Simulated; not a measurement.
## Sensitivity of the gradients in CaF2 with Mg replacing Ca to the input

Cell: a supercell of CaF2 (fluorite type, Fm-3m) built from a measured structure from the Crystallography Open Database (COD), with all atoms left at the host's positions.

Space group Fm-3m (No. 225); a = 10.9240 Å.

```
site  Wyckoff  site symmetry       x       y       z
  Mg       4a           m-3m  0.0000  0.0000  0.0000
 Ca2      24d           m.mm  0.2500  0.2500  0.0000
 Ca8       4b           m-3m  0.5000  0.5000  0.5000
  F9      32f            .3m  0.1250  0.1250  0.1250
 F12      32f            .3m  0.6250  0.3750  0.3750
```

One atom of each set is listed; the run and its k-mesh use a cell of 24 atoms with edges of 7.72, 7.72, 7.72 Å.

Reference run. Method: Kohn–Sham DFT, PBE, plane waves and PAW, scalar-relativistic, 420 eV cutoff, Γ-centred 3×3×3 k-points, Fermi–Dirac smearing 0.01 eV.

(1) The input is changed as follows: `scf.convergence.dr2_threshold`: not typed → 1e-11. What happens to V_zz (10²¹ V/m²) and η?

Results:

(1) 

```json
{"site": "Mg", "V_zz reference": "0.00", "η reference": "–", "V_zz changed": "0.00", "η changed": "–"}
{"site": "Ca2", "V_zz reference": "0.068", "η reference": "0.68", "V_zz changed": "0.068", "η changed": "0.68"}
{"site": "F9", "V_zz reference": "1.88", "η reference": "0.00", "V_zz changed": "1.88", "η changed": "0.00"}
{"site": "F12", "V_zz reference": "0.055", "η reference": "0.00", "V_zz changed": "0.055", "η changed": "0.00"}
```

All printed values agree. Other sites without a gradient aren't listed. SCF iterations: 7 and 10.

On the reference run: The defect repeats with the cell of 24 atoms, so it feels its images: sites between two images don't show the values beside a lone defect, and zeros or small values of η there can come from the images' arrangement. The neighbours have not yet relaxed around the defect (largest force 0.67 eV/Å), so a real crystal will differ.

Of two timed runs behind this (inputs of 24 atoms), the shorter took 20 s of wall time and the longer 25 s, on one thread of Arm Neoverse V1. Launch command: `dft run input.yaml --threads 1 --pin off --max-ram 3072MiB --backend cpu --events-out ev --progress --plain --runs-dir out`. The machines were shared with other jobs. The program was a development build.
